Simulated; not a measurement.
The system is MoS2.

```xyz
6
Lattice="3.1690 0.0000 0.0000 -1.5845 2.7444 0.0000 0.0000 0.0000 12.3240" Properties=species:S:1:pos:R:3 pbc="T T T"
Mo    1.5845    0.9148    9.2430
Mo    0.0000    1.8296    3.0810
S     1.5845    0.9148    4.6461
S     0.0000    1.8296   10.8081
S     1.5845    0.9148    1.5159
S     0.0000    1.8296    7.6779
```

```yaml
Program: an electronic-structure code
Task: relaxation of cell and atoms
Functional: PBE
Potentials_or_basis: built-in PAW
Cutoff: "420 eV (not typed: the program's choice for these potentials)"
k_mesh: 10 × 10 × 3
Occupations: fermi-dirac, width 0.05 eV
Spin: no spin polarisation
```

At the start: volume 17.86 Å³/atom.

**Question.** How do energy, volume and symmetry change on relaxing?

**Answer.** It ends after 14 steps and the volume is 21.63 Å³/atom (+21.1 %); space group P6_3/mmc (No. 194, to 0.05 Å).

The path:
```tsv
step	energy change (eV)	largest force (eV/Å)	volume (Å³)
1	0.0000	0.0655	107.18
2	-0.0401	0.3156	116.01
3	-0.0785	0.0298	116.24
4	-0.0866	0.0235	118.26
5	-0.0905	0.0340	121.32
6	-0.0908	0.0017	122.10
7	-0.0908	0.0015	122.40
8	-0.0965	0.0013	122.40
9	-0.0982	0.0094	124.51
10	-0.0991	0.0277	127.56
11	-0.0993	0.0073	128.78
12	-0.0992	0.0017	129.59
13	-0.0991	0.0007	129.75
14	-0.1001	0.0007	129.75
```

Final structure:
```yaml
crystal:
  lattice:
    - [3.18492, 0.00000, 0.00000]
    - [-1.59246, 2.75822, 0.00000]
    - [0.00000, 0.00000, 14.77012]
  atoms:
    - { symbol: Mo, position: [0.66667, 0.33333, 0.75000] }
    - { symbol: Mo, position: [0.33333, 0.66667, 0.25000] }
    - { symbol: S, position: [0.66667, 0.33333, 0.35580] }
    - { symbol: S, position: [0.33333, 0.66667, 0.85580] }
    - { symbol: S, position: [0.66667, 0.33333, 0.14420] }
    - { symbol: S, position: [0.33333, 0.66667, 0.64420] }
```

Caveat: the volume moved by over 15 %; the plane-wave basis is chosen anew once the cell has moved, so the energies of steps on either side of that aren't comparable; this functional lacks dispersion, which binds the layers, so the pressure and a relaxed spacing across them are unreliable, and here the layers came unbound.

Run time: the PBE cell relaxation behind this (6 atoms in its input) needed 48 s of wall time on 2 threads of Arm Neoverse V2, with a peak memory of 0.44 GiB. Command: `dft run input.yaml --threads 2 --pin off --max-ram 5632MiB --backend cpu --events-out ev --progress --plain --runs-dir out`. The host was shared, so the time is rough. The program was a development build.
